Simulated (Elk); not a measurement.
**KI under changes of volume**

One of the cells (44.973 Å³/atom); the others are scaled copies at fixed shape and fractional positions:

```
CELL_PARAMETERS angstrom
0.00000 3.55617 3.55617
3.55617 0.00000 3.55617
3.55617 3.55617 0.00000
ATOMIC_POSITIONS crystal
I 0.50000 0.50000 0.50000
K 0.00000 0.00000 0.00000
```

```yaml
Program: Elk 11.2.3 (patched build)
Functional: PBEsol
Potentials_or_basis: APW+lo converged
rgkmax: 10
k_mesh: 7 × 7 × 7
Occupations: fermi-dirac, width 0.05 eV
Spin: no spin polarisation
```

```tsv
volume (Å³/atom)	energy over the lowest point (meV/atom)	gap on the mesh (eV)
41.445	?	?
42.327	0.40	3.91
43.209	0.00	3.86
44.973	3.09	3.78
45.854	6.28	3.74
46.736	10.39	3.70
```

**Question.** What does the run at 41.445 Å³/atom give?

**Answer.** Energy over the lowest point 2.30 meV/atom; gap on the mesh 3.95 eV.

Worked out: A Birch-Murnaghan fit of order 3 (a polynomial in V^(-2/3)) to the other rows has its minimum at 43.01 Å³/atom with B0 = V·E''(V) = 12.3 GPa and B' = 5.2. It gives 2.34 meV/atom at 41.445 Å³/atom, against the run's 2.30. A straight line through the other rows of the gap, of slope -2.09 eV per unit of ln V (its deformation potential), extrapolates to 3.95 eV, against the run's 3.95.

Energies are extrapolated to zero smearing.

Caveats: spin-orbit coupling is left out, which moves the levels of the heavy elements; some core charge leaks from the spheres; an odd mesh through Γ misses points on the zone boundary, where band edges often lie (some runs).

Time and hardware: 6 timed runs behind this (PBEsol equation of state; inputs of 2 atoms) took 34 to 41 s of wall time each (median 38 s), on 4 threads of Arm Neoverse V1. Launch command: `OMP_NUM_THREADS=4 elk`. The hosts were shared with other jobs, which can slow a run.
